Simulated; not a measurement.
**Relaxation: Ir**

Input:

```yaml
crystal:
  lattice:
    - [0.0, 1.89553052, 1.89553052]
    - [1.89553052, 0.0, 1.89553052]
    - [1.89553052, 1.89553052, 0.0]
  atoms:
    - { symbol: Ir, position: [0.0, 0.0, 0.0] }
  symmetry: { tolerance: 0.0003 }
kpoints:
  mp_grid: { grid: [8, 8, 8], shift: [0, 0, 0] }
magnetization:
  spin_polarized: false
scf:
  occupations: { method: fermi_dirac }
  max_iter: 75
hamiltonian:
  pseudopotentials: { kind: paw }
  xc: r2scan
basis:
  ecutwfc: 500
output:
  forces: true
  stress: true
  eigenvalues: true
relax:
  max_steps: 40
  cell: {}
total_charge: 4
```

Launch command:

```bash
dft run input.yaml --threads 1 --pin off --max-ram 2560MiB --backend cpu --events-out ev --progress --plain --runs-dir out
```

Origin of the cell: a database entry, scaled a little.

The smearing width isn't typed, so it takes its default of 0.1 eV.

Output (shortened):

```
SCF iter   1: F=—  HF=-12059.482412 eV  Δρ=5.74e-1  dr2=3.63e1  dr2_τ=1.24e0
SCF iter   2: F=—  HF=-12045.152711 eV  Δρ=6.64e-2  dr2=4.45e-1  dr2_τ=1.51e0
SCF iter   3: F=—  HF=-12046.062412 eV  Δρ=1.10e-2  dr2=5.32e-3  dr2_τ=7.54e-4
SCF iter   4: F=—  HF=-12046.204941 eV  Δρ=6.52e-3  dr2=4.97e-3  dr2_τ=1.57e-3
SCF iter   5: F=—  HF=-12046.203346 eV  Δρ=3.28e-4  dr2=5.90e-6  dr2_τ=1.04e-6
SCF iter   6: F=—  HF=-12046.203347 eV  Δρ=8.54e-5  dr2=5.20e-7  dr2_τ=6.06e-7
SCF iter   7: F=-12046.203347 eV  HF=-12046.203347 eV  Δρ=7.15e-6  dr2=6.90e-9  dr2_τ=1.17e-9
relax step   1: F+E_penalty+E_count = -12046.203347 eV  Δ(F+E_penalty+E_count) = +0.000e0 eV  max|allowed force component| = 0.000e0 eV/Å  Δτ_max = 0.0000 Å  P = +147.028 GPa  Ω = 13.621 Å³ […]
relax step   2: F+E_penalty+E_count = -12029.326126 eV  Δ(F+E_penalty+E_count) = +1.688e1 eV  max|allowed force component| = 0.000e0 eV/Å  Δτ_max = 0.0000 Å  P = +56.097 GPa  Ω = 15.712 Å³  e […]
relax step   3: F+E_penalty+E_count = -12018.544513 eV  Δ(F+E_penalty+E_count) = +1.078e1 eV  max|allowed force component| = 0.000e0 eV/Å  Δτ_max = 0.0000 Å  P = +19.770 GPa  Ω = 17.350 Å³  e […]
relax step   4: F+E_penalty+E_count = -12012.562610 eV  Δ(F+E_penalty+E_count) = +5.982e0 eV  max|allowed force component| = 0.000e0 eV/Å  Δτ_max = 0.0000 Å  P = +5.632 GPa  Ω = 18.393 Å³  en […]
relax step   5: F+E_penalty+E_count = -12009.603682 eV  Δ(F+E_penalty+E_count) = +2.959e0 eV  max|allowed force component| = 0.000e0 eV/Å  Δτ_max = 0.0000 Å  P = +0.065 GPa  Ω = 18.950 Å³  en […]
relax step   6: F+E_penalty+E_count = -12009.566154 eV  Δ(F+E_penalty+E_count) = +3.753e-2 eV  max|allowed force component| = 0.000e0 eV/Å  Δτ_max = 0.0000 Å  P = +0.001 GPa  Ω = 18.958 Å³  e […]
relax step   7: F+E_penalty+E_count = -12009.569970 eV  Δ(F+E_penalty+E_count) = -3.816e-3 eV  max|allowed force component| = 0.000e0 eV/Å  Δτ_max = 0.0000 Å  P = +0.033 GPa  Ω = 18.958 Å³  stress off target by 3.28e-2 GPa […]
SCF 7 converged in 6 iterations: F = -12009.569970 eV  dr2 = 1.40e-12
basis re-selected at this cell: Δ(F+E_penalty+E_count) = -3.816e-3 eV, ΔP = +0.032 GPa vs the last step (what re-selecting the basis moved, of the pressure what is left beyond the Pulay corre […]
SCF converged after 6 iterations
Free energy (F): -12009.569970 eV
Harris-Foulkes:  -12009.569970 eV  (|F-HF|=1.82e-11)
Internal energy: -12009.477401 eV  (E = F + TS)
E sigma→0 (E₀):  -12009.523685 eV
Entropy (-TS):   -0.092569 eV (-92.569 meV/atom)
[… 18 lines left out …]
  Σ components = -12009.569970   (vs F -12009.569970, Δ=0.00e0)
--- Forces (eV/Å), atoms counted from 1 ---
  atom   1  Ir    -0.000000     0.000000    -0.000000
  max |Σ_I F_I| component: 0.0 eV/Å
--- Stress (GPa, compression-positive) ---
        0.032810      -0.000000      -0.000000
       -0.000000       0.032810      -0.000000
       -0.000000      -0.000000       0.032810
  P = ⅓ Tr σ = 0.0328 GPa (0.328 kbar)
--- Relaxed structure (6 steps of the walk, 6 accepted, 1 SCFs on fresh bases) ---
  F+E_penalty+E_count = -12009.569970 eV   max|allowed force component| = 0.000e0 eV/Å   (the final SCF, on the basis selected at the relaxed cell)
```

Why shouldn't this run be trusted?

It holds a charge that the system can't hold: `total_charge` typed as 4. The calculation finished and met its thresholds. Its numbers aren't properties of the system.

The run took 6.5 s of wall time on 1 CPU thread(s) of a shared host, from the program's own first density.
